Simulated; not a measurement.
# Field gradients at the nuclei in YSF

The cell is a structure deposited in the COD whose atoms were relaxed with PBE, the cell held.

Space group P6_3/mmc (No. 194); a = 4.0513, c = 16.6700 Å, γ = 120.00°.

| site | Wyckoff | site symmetry | x | y | z |
| --- | --- | --- | --- | --- | --- |
| Y1 | 2c | -6m2 | 0.3333 | 0.6667 | 0.2500 |
| Y3 | 2a | -3m. | 0.0000 | 0.0000 | 0.0000 |
| S | 4f | 3m. | 0.3333 | 0.6667 | 0.0856 |
| F9 | 2d | -6m2 | 0.3333 | 0.6667 | 0.7500 |
| F11 | 2b | -6m2 | 0.0000 | 0.0000 | 0.2500 |

One atom of each set is listed.

Method: Kohn–Sham DFT, r2SCAN, plane waves and PAW, scalar-relativistic, 500 eV cutoff, Γ-centred 7×7×2 k-points, Fermi–Dirac smearing 0.02 eV.

C_Q = eQV_zz/h, which is 24.18 MHz for Q = 1 b and V_zz = 10²¹ V/m²; η = (V_xx − V_yy)/V_zz. ν_Q = 3|C_Q|/[2I(2I − 1)].

33S: I = 3/2, Q = -69.40 mb. Q values from Pyykkö, Mol. Phys. 116, 1328 (2018).

| site | atoms | first shell | C_Q (MHz) | η | ν_Q (MHz) |
| --- | --- | --- | --- | --- | --- |
| S | 4 | 4 Y at 2.74 Å | -1.15 | 0.00 | 0.577 |

An axis of threefold or higher order runs through S, so V_zz lies along it and η is zero.

Y, F have no stable isotope with a ground-state quadrupole moment in the table, so these sites are left out.

Without spin–orbit coupling (the program notes it for Y) the gradients can shift by some per cent, and by up to a factor of two, as the program warns.

Run time: a run of the calculation behind this (12 atoms in its input) took 80 s (wall time) on one thread of Arm Neoverse N1. Launch command: `dft run input.yaml --threads 1 --pin off --max-ram 2560MiB --backend cpu --events-out ev --progress --plain --runs-dir out`. The host was shared with other jobs. The program was a development build.
